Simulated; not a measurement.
Relax this structure to zero stress and force, keeping its symmetry:

```
Rh Pb
1.0
    -2.04527    2.04527    3.87433
     2.04527   -2.04527    3.87433
     2.04527    2.04527   -3.87433
Rh Pb
3 1
Direct
  0.75000 0.25000 0.50000
  0.25000 0.75000 0.50000
  0.50000 0.50000 0.00000
  0.00000 0.00000 0.00000
```

All numbers below come from DFT PBE+D3(BJ), scalar-relativistic, plane waves, PAW.

Cutoff 420 eV; k points 14×14×14 on the computed 4-atom cell (Γ-centred); Gaussian smearing, width 0.10 eV; no spin polarisation.

Q: What does it relax to?

A: The volume drops by 0.53 Å³/atom to 15.67 Å³/atom, and the energy falls by 10.7 meV/atom. Final structure:
```cif
data_structure
_symmetry_space_group_name_H-M 'I4/mmm'
_symmetry_Int_Tables_number 139
_cell_length_a 4.0422
_cell_length_b 4.0422
_cell_length_c 7.6747
_cell_angle_alpha 90.000
_cell_angle_beta 90.000
_cell_angle_gamma 90.000
_cell_volume 125.40
loop_
_atom_site_label
_atom_site_type_symbol
_atom_site_symmetry_multiplicity
_atom_site_Wyckoff_symbol
_atom_site_fract_x
_atom_site_fract_y
_atom_site_fract_z
_atom_site_occupancy
Rh1 Rh 4 d 0.00000 0.50000 0.25000 1
Rh2 Rh 2 b 0.50000 0.50000 0.00000 1
Pb1 Pb 2 a 0.00000 0.00000 0.00000 1
```

Spin–orbit coupling is left out, which can shift energies with elements as heavy as these.

Cost: 1 run of about 3.8 core-minutes, on Intel Xeon Platinum 8259CL (Skylake/Cascade Lake) (shared hosts).